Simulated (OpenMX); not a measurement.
Crystal: HgS.

```
CELL_PARAMETERS angstrom
0.00000 2.92585 2.92585
2.92585 0.00000 2.92585
2.92585 2.92585 0.00000
ATOMIC_POSITIONS crystal
Hg 0.00000 0.00000 0.00000
S 0.75000 0.75000 0.75000
```

Measurements of this composition are mostly on another form, of space group No. 152.

Base run:

| Item | Value |
| --- | --- |
| Program | OpenMX 3.8.5 |
| Functional | PBE |
| Potentials or basis | OpenMX 2013 PBE set, Hg8.0-s3p2d2, S7.0-s2p2d1, grid cutoff 500 Ry |
| k mesh | 9 × 9 × 9 |
| Occupations | fermi-dirac, width 0.05 eV |
| Spin | no spin polarisation |

Its results: pressure 6.9 GPa.

Question: The run is repeated on the same cell with these changes: functional from PBE to LDA; potentials or basis from OpenMX 2013 PBE set, Hg8.0-s3p2d2, S7.0-s2p2d1, grid cutoff 500 Ry to OpenMX 2013 LDA set, Hg8.0-s3p2d2f1, S7.0-s2p2d1f1, grid cutoff 500 Ry. What comes out?

Answer: Pressure 0.1 GPa.

Caveats: the basis of atomic orbitals isn't converged, which shifts pressures, moduli and gaps.

Wall time of the runs with 2 atoms in the input: PBE band structure, 91 s on one thread of Arm Neoverse V1; LDA band structure, 2 min on one thread of Arm Neoverse V2. Launch command: `openmx HgS.dat -nt 1 > HgS.std`. The times give a sense of scale, and aren't a controlled comparison. The hosts were shared with other jobs.
